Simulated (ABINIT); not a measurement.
A calculation with ABINIT 10.8.3 (patched build) of ScC (ASE script, structure from a POSCAR):

The input run.py:

```python
import json, os
import numpy as np
from ase.units import GPa
from ase.calculators.abinit import Abinit, AbinitProfile
from ase.io import read

atoms = read('POSCAR')

profile = AbinitProfile(command='abinit', pp_paths=[os.path.abspath('pseudos')])
params = dict(
    pps='pawxml', xc='PBE',
    ecut=517.0163,
    pawecutdg=1034.0327,
    pawxcdev=0,
    kptopt=1,
    ngkpt=[10, 10, 10],
    nshiftk=1,
    shiftk=[0.0, 0.0, 0.0],
    ixc=11,
    nband=12,
    occopt=3,
    tsmear=0.05,
    nstep=100,
    tolvrs=1e-09,
    prtwf=0,
    prtden=0,
)

atoms.calc = Abinit(profile=profile, directory='run', **params)
energy = atoms.get_potential_energy()
forces = atoms.get_forces()
stress = atoms.get_stress()
print(f'energy {energy:.6f} eV')
print('forces (eV/A)')
print(np.round(forces, 5))
print('stress (GPa, Voigt, tension positive)', np.round(stress / GPa, 4))
json.dump(dict(energy=energy, forces=forces.tolist(), stress=stress.tolist(), cell=atoms.cell.tolist(), frac=atoms.get_scaled_positions(wrap=False).tolist()), open('results.json', 'w'))
```

The input POSCAR:

```
ScC
1.0
    0.0000000000      2.3428730000      2.3428730000
    2.3428730000      0.0000000000      2.3428730000
    2.3428730000      2.3428730000      0.0000000000
Sc C
1 1
Direct
    0.0000000000      0.0000000000      0.0000000000
    0.5000000000      0.5000000000      0.5000000000
```

Potentials or basis: JTH PAW PBE v2.0.

Run with:

```console
$ python run.py
```

The cell comes from a database or a generator and needn't be the stable form of this composition.

**Question.** Write the same calculation in another form: native input, structure from a POSCAR.

**Answer.** As run:

run.abi

```
pp_dirpath "./"
pseudos "Sc.GGA_PBE-JTH.xml, C.GGA_PBE-JTH.xml"

structure "poscar:POSCAR"
natom 2

ecut 19.0
pawecutdg 38.0
pawxcdev 0

kptopt 1
ngkpt 10 10 10
nshiftk 1
shiftk 0.0 0.0 0.0

ixc 11

nband 12
occopt 3
tsmear 0.00183747

nstep 100
tolvrs 1.0e-9

iomode 3
prtwf 0
prtden 0
prteig 0
prtebands 0
enunit 1
```

POSCAR

```
ScC
1.0
    0.0000000000      2.3428730000      2.3428730000
    2.3428730000      0.0000000000      2.3428730000
    2.3428730000      2.3428730000      0.0000000000
Sc C
1 1
Direct
    0.0000000000      0.0000000000      0.0000000000  Sc
    0.5000000000      0.5000000000      0.5000000000  C
```

Potentials or basis: JTH PAW PBE v2.0.

Launch:

```bash
$ abinit run.abi > log 2>&1
```

Both were run:

|  | ASE script, structure from a POSCAR | native input, structure from a POSCAR |
| --- | --- | --- |
| Pressure | -0.5 GPa | -0.5 GPa |
| Band gap on the k mesh | none (metal or under the smearing width) | none (metal or under the smearing width) |
| Valence electrons inside the program's atomic spheres | Sc 9.30; C 2.34 | Sc 9.30; C 2.34 |

Keys that steer only the numerical path or the files written may differ.

Of two timed runs behind this (PBE single point; inputs of 2 atoms), the shorter took 19 s of wall time and the longer 20 s, on one thread of Arm Neoverse V1. The hosts were shared with other jobs, which can slow a run.
